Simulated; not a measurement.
# AgBr with iodine replacing Br: Gradients around a point defect

Defect: iodine replacing Br, neutral cell, 54 atoms; a supercell of AgBr (rock salt type, Fm-3m) built from a COD entry (the entry's cell lengths or inner coordinates differ somewhat from later room-temperature determinations), with all atoms left at the host's positions.

```cif
data_Ag27IBr26
_symmetry_space_group_name_H-M 'Fm-3m'
_symmetry_Int_Tables_number 225
_cell_length_a 17.2209
_cell_length_b 17.2209
_cell_length_c 17.2209
_cell_angle_alpha 90.000
_cell_angle_beta 90.000
_cell_angle_gamma 90.000
loop_
_atom_site_label
_atom_site_type_symbol
_atom_site_symmetry_multiplicity
_atom_site_Wyckoff_symbol
_atom_site_fract_x
_atom_site_fract_y
_atom_site_fract_z
Ag1 Ag 32 f 0.3333 0.8333 0.8333
Ag2 Ag 24 e 0.5000 0.0000 0.8333
Ag6 Ag 48 h 0.8333 0.1667 0.0000
Ag27 Ag 4 a 0.0000 0.5000 0.5000
I I 4 b 0.5000 0.0000 0.0000
Br29 Br 48 i 0.6667 0.1667 0.0000
Br32 Br 32 f 0.8333 0.1667 0.1667
Br42 Br 24 e 0.0000 0.5000 0.3333
```

One atom of each set is listed; the run and its k-mesh use a cell of 54 atoms with edges of 12.18, 12.18, 12.18 Å.

Method: Kohn–Sham DFT, PBE, plane waves and PAW, scalar-relativistic, 420 eV cutoff, Γ-centred 2×2×2 k-points, Fermi–Dirac smearing 0.01 eV.

Conventions: |V_zz| ≥ |V_yy| ≥ |V_xx|, η = (V_xx − V_yy)/V_zz, C_Q = eQV_zz/h.

Moments used: Q(127I) = -688.2 mb; Q(79Br) = 308.7 mb. A dash for C_Q marks nuclei without such a moment.

(1) What gradients do the nuclei at and around the defect feel?

Answers

(1) The run is not spin-polarised.

```json
{"site": "I", "atoms alike": "1", "distance (Å)": "0.00", "to the next image (Å)": "12.18", "V_zz (10²¹ V/m²)": "0.00", "η": "–", "C_Q (MHz)": "0"}
{"site": "Ag2", "atoms alike": "6", "distance (Å)": "2.87", "to the next image (Å)": "10.35", "V_zz (10²¹ V/m²)": "-0.65", "η": "0.00", "C_Q (MHz)": "–"}
{"site": "Br29", "atoms alike": "12", "distance (Å)": "4.06", "to the next image (Å)": "8.12", "V_zz (10²¹ V/m²)": "-1.02", "η": "0.29", "C_Q (MHz)": "-7.60"}
{"site": "Ag1", "atoms alike": "8", "distance (Å)": "4.97", "to the next image (Å)": "8.61", "V_zz (10²¹ V/m²)": "<0.005", "η": "–", "C_Q (MHz)": "–"}
{"site": "Br42", "atoms alike": "6", "distance (Å)": "5.74", "to the next image (Å)": "9.08", "V_zz (10²¹ V/m²)": "0.38", "η": "0.00", "C_Q (MHz)": "2.80"}
{"site": "Ag6", "atoms alike": "12", "distance (Å)": "6.42", "to the next image (Å)": "6.42", "V_zz (10²¹ V/m²)": "-0.071", "η": "0.00", "C_Q (MHz)": "–"}
{"site": "Br32", "atoms alike": "8", "distance (Å)": "7.03", "to the next image (Å)": "7.03", "V_zz (10²¹ V/m²)": "0.041", "η": "0.00", "C_Q (MHz)": "0.308"}
{"site": "Ag27", "atoms alike": "1", "distance (Å)": "8.61", "to the next image (Å)": "8.61", "V_zz (10²¹ V/m²)": "0.00", "η": "–", "C_Q (MHz)": "–"}
```

In the pure host every site is cubic and has no gradient, so all of these come from the defect and its images; values under about 0.05 can also be numerical noise.

The impurity has 6 Ag at 2.87 Å.

The defect repeats with the cell of 54 atoms, so it feels its images. Ag6, Br32 and Ag27 lie about as near to a second image as to the first, so V_zz and η there (zeros too) aren't those beside a lone defect. Without spin–orbit coupling the gradients at and beside I can be off by some per cent, at some sites by more. With a gap of 0.7 eV on this mesh, small gradients can still move by 0.1 × 10²¹ V/m² or more as the k-mesh gets denser. The neighbours have not yet relaxed around the defect (largest force 0.20 eV/Å), so a real crystal will differ.

Run time: the run behind this (54 atoms in its input) took 66 s (wall time) on 4 threads of Arm Neoverse V1. Command: `dft run input.yaml --threads 4 --pin off --max-ram 8192MiB --backend cpu --events-out ev --progress --plain --runs-dir out`. The machine was shared, and the program was a development build.
